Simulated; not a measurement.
**HfS: course of a relaxation**

The calculation used DFT PBE, scalar-relativistic, plane waves, PAW. (420 eV cutoff, 15×15×12 k-mesh, Gaussian smearing of 0.10 eV, no spin polarisation)

What was changed: biaxial strain in the a-b plane, c and atoms relaxed: -1.0 %.

Spin–orbit coupling is left out, which can shift energies with elements as heavy as these.

Input:

```yaml
crystal:
  lattice:
    - [3.3640793139, 0.0, 0.0]
    - [-1.682039657, 2.9133781462, 0.0]
    - [0.0, 0.0, 3.4725736028]
  atoms:
    - { symbol: Hf, position: [0.0, 0.0, 0.0] }
    - { symbol: S, position: [0.6666666667, 0.3333333333, 0.5] }
basis:
  ecutwfc: 420
kpoints:
  mp_grid: { grid: [15, 15, 12] }
hamiltonian:
  xc: pbe
scf:
  occupations: { method: gaussian, width: 0.1 }
output:
  forces: true
  stress: true
  eigenvalues: true
relax:
  adjacent_minimum: "off"
  f_tol: 0.008
  max_steps: 40
  cell: { stress_tol: 0.05, fix: [a, b, gamma] }
```

F is the free energy. Steps run on the plane waves of an earlier cell, but the last one, and at times one on the way, on a freshly chosen basis, so a repeated geometry can differ a little in energy. The held parts of the cell keep their stress, so P needn't end at zero.

Steps:

```
step F − F(1) (eV) largest force component (eV/Å) V (Å³/atom) P (GPa)
   1         0.0000                           0.000       17.017     1.98
   2        -0.0001                           0.000       17.065     1.51
   3        -0.0001                           0.000       17.051     1.64
   4        -0.0001                           0.000       17.051     1.64
```

Relaxed structure:

```xyz
2
Lattice="3.3641 0.0000 0.0000 -1.6820 2.9134 0.0000 0.0000 0.0000 3.4795" Properties=species:S:1:pos:R:3 pbc="T T T"
Hf    0.0000    0.0000    0.0000
S     1.6820    0.9711    1.7397
```

It takes space group P-6m2 (No. 187, hexagonal). Conventional cell: a = 3.364 Å, b = 3.364 Å, c = 3.479 Å, α = 90.00°, β = 90.00°, γ = 120.00°. Hf (site symmetry -6m2) is surrounded by 6 S at 2.61 Å. S (site symmetry -6m2) is surrounded by 6 Hf at 2.61 Å.

The run converged. The run took about 60 core-seconds.